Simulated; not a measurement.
Input and command of a calculation (plane waves; scalar-relativistic PAW potentials unless the input names others):

```yaml
crystal:
  lattice:
    - [4.6045184592, 0.0, 0.0]
    - [-2.3022592296, 3.9876299579, 0.0]
    - [2.3022592296, -1.329209986, 3.7595735788]
  atoms:
    - { symbol: Hg, position: [0.0, 0.0, 0.0] }
    - { symbol: Te, position: [0.75, 0.25, 0.75] }
basis:
  ecutwfc: 420
kpoints:
  mp_grid: { grid: [9, 9, 9] }
hamiltonian:
  xc: pbesol
scf:
  max_iter: 50
output:
  forces: true
  eigenvalues: true
  stress: true
```

```bash
dft run input.yaml --threads 1 --pin off --max-ram 2560MiB --backend cpu --events-out ev --progress --plain --runs-dir out
```

**Question.** What is wrong with this input?

**Answer.** The program refuses it, because of no occupation method (scf.occupations: {"method": "gaussian", "width": 0.1} → not typed). With the sound run's settings it is accepted.

Abridged log:
```
Error: YAML parse error: `scf.occupations.method` is required: fixed only where the cell keeps a band gap throughout the run, explicit beside scf.occupations.values (under evaluate: without them), else a smearing such as fermi_dirac (scf.occupations.width is optional; its entry in the input reference gives the default)
```